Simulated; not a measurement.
## FeO2: the effect of functional

FeO2:

```
Fe O
1.0
     1.51554    0.87500    4.98590
    -1.51554    0.87500    4.98590
     0.00000   -1.74999    4.98590
Fe O
1 2
Direct
  0.50000 0.50000 0.50000
  0.23208 0.23208 0.23208
  0.76792 0.76792 0.76792
```

The cell comes from a database or a generator and needn't be the stable form of this composition.

The cell isn't the ideal one: volume scaled by 1.04.

Alike in all runs:

| Quantity | Value |
| --- | --- |
| Program | unnamed code |
| Task | single point |
| Potentials or basis | all-electron LAPW, scalar-relativistic |
| Cutoff | 377 eV (chosen from the basis error) |
| Basis error allowed | 0.002 eV/atom |
| k mesh | 10 × 10 × 10 |
| Occupations | fermi-dirac, width 0.05 eV |
| Spin | collinear spin, ferromagnetic start |
| Starting moments | [3.0, 0.0, 0.0] μB |

**Question.** One run gave: pressure -27.4 GPa; moment 2.00 μB. Which functional did it use?
A. PBEsol
B. LDA
C. r2SCAN

**Answer.** A.

```csv
functional,pressure (GPa),moment (μB)
LDA,-32.0,2.00
PBEsol,-27.4,2.00
r2SCAN,-14.9,4.00
```

Caveats: a cell with one magnetic atom can't hold antiferromagnetic order, which such compounds often take.

Wall time of the runs with 3 atoms in the input: LDA single point, 16 s; PBEsol single point, 20 s; r2SCAN single point, 20 s. They ran on 4 threads of Intel Xeon Platinum 8488C (Sapphire Rapids). This isn't a like-for-like benchmark. The hosts were shared, so the times are rough. The program was a development build.
